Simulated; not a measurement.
# ¹¹⁹Sn Mössbauer parameters in K₂SnBr₆

Cell: a Materials Project structure (computed, not necessarily an observed phase), atoms as given.

```cif
data_structure
_symmetry_space_group_name_H-M 'P 1'
_symmetry_Int_Tables_number 1
_cell_length_a 7.3512
_cell_length_b 7.3512
_cell_length_c 11.1065
_cell_angle_alpha 90.000
_cell_angle_beta 90.000
_cell_angle_gamma 90.000
_cell_volume 600.19
loop_
_atom_site_label
_atom_site_type_symbol
_atom_site_fract_x
_atom_site_fract_y
_atom_site_fract_z
_atom_site_occupancy
K1 K 0.00000 0.50000 0.75000 1
K2 K 0.50000 0.00000 0.75000 1
K3 K 0.00000 0.50000 0.25000 1
K4 K 0.50000 0.00000 0.25000 1
Sn5 Sn 0.00000 0.00000 0.00000 1
Sn6 Sn 0.50000 0.50000 0.50000 1
Br7 Br 0.00000 0.00000 0.23784 1
Br8 Br 0.50000 0.50000 0.26216 1
Br9 Br 0.00000 0.00000 0.76216 1
Br10 Br 0.50000 0.50000 0.73784 1
Br11 Br 0.19250 0.70020 0.00000 1
Br12 Br 0.79980 0.30750 0.50000 1
Br13 Br 0.80750 0.29980 0.00000 1
Br14 Br 0.20020 0.69250 0.50000 1
Br15 Br 0.30750 0.20020 0.50000 1
Br16 Br 0.69250 0.79980 0.50000 1
Br17 Br 0.29980 0.19250 0.00000 1
Br18 Br 0.70020 0.80750 0.00000 1
```

Atoms are numbered from 1 in the order listed; like atoms form one site, named after its first atom.

Method: Kohn–Sham DFT, PBE, plane waves and PAW, scalar-relativistic, 420 eV cutoff, Γ-centred 4×4×3 k-points, Fermi–Dirac smearing 0.02 eV.

Isomer shifts (against SnO₂) follow from the electron density at the nucleus, δ = α(ρ − ρ₀), with α = 0.099 mm s⁻¹ a₀³ and ρ₀ = 183191.44 a₀⁻³ from a line fitted to 8 measured compounds at this level of theory (rms miss 0.12 mm/s). ΔE_Q = ½eQV_zz(1 + η²/3)^½ with Q = -0.132 b for the 23.9 keV state.

(1) Where do the absorption lines lie?

Answers

(1) Sn (2 atoms a cell): δ = 1.02, |ΔE_Q| = 0.15 mm/s, a doublet too narrow to resolve, seen as one line at 1.02 mm/s.

Without spin–orbit coupling (the program notes it for Sn) the gradients can shift by some per cent, and by up to a factor of two, as the program warns.

Hardware: 1 thread of Intel Xeon Platinum 8488C (Sapphire Rapids) (x86_64; 90 cores open to the job, memory cap 2.5 GiB, no GPU), a shared host with a load of 0.6 a core. Wall time 59 s, CPU time 59 s, peak memory 1.1 GiB.
